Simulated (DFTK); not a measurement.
Runs of DFTK 0.8.2 on HfS2. The structure is trigonal, space group P-3m1 (No. 164). The conventional cell has a = 3.640 Å, b = 3.640 Å, c = 6.056 Å, α = 90.00°, β = 90.00°, γ = 120.00°. Hf (site symmetry -3m) is surrounded by 6 S at 2.54 Å. Around S (site symmetry 3m) lie 3 Hf at 2.54 Å. The cell is a database's computed one.

| level | potentials or basis | k mesh | cutoff (eV) | valence electrons | gap on the mesh (eV) | pressure (GPa) | largest force (eV/Å) |
| --- | --- | --- | --- | --- | --- | --- | --- |
| RPBE | SG15 1.2 (PBE) | 7 × 7 × 4 | 1225 | Hf 26, S 6 | 1.32 | (d) | 0.42 |
| PBEsol | SG15 1.2 (PBE) | 7 × 7 × 4 | 1225 | Hf 26, S 6 | 1.13 | -1.0 | (a) |
| BLYP | SG15 1.2 (PBE) | 7 × 7 × 4 | 1225 | Hf 26, S 6 | 1.23 | 4.6 | 0.32 |
| WC | SG15 1.2 (PBE) | 7 × 7 × 4 | 1225 | Hf 26, S 6 | 1.15 | (c) | 0.06 |
| PBEsol | dojo.nc.sr.pbesol.v0_4_1.standard.upf (PBEsol) | 8 × 8 × 5 | 952 | Hf 12, S 6 | 1.14 | (b) | 0.04 |

Alike in all rows: task single point; no spin polarisation; cell as given; smearing fermi-dirac 0.05 eV.

Problem. Estimate the missing entries.

Solution. (a) 0.05; (b) -1.6; (c) -0.8; (d) 5.0.

Caveats: spin-orbit coupling is left out, which moves the levels of the heavy elements; an odd mesh through Γ misses points on the zone boundary, where band edges often lie; this functional lacks dispersion, which binds the layers, so the pressure and a relaxed spacing across them are unreliable; the potentials were made for another functional, which shifts forces and pressure (some runs).

A k mesh can miss the band edges, and the runs leave out spin-orbit coupling on Hf.

Runs at the PBE level aren't shown here.

Wall-clock times with 3 atoms in the input: PBEsol single point (2 runs), 3.2 to 7.6 min each; WC single point, 7.8 min; BLYP single point, 8 min; RPBE single point, 8.2 min. They ran on one thread of Intel Xeon 6975P-C (Granite Rapids) or Intel Xeon Platinum 8259CL (Skylake/Cascade Lake). Launch command: `julia --threads=1 run.jl`. This isn't a like-for-like benchmark. The hosts were shared with other jobs.
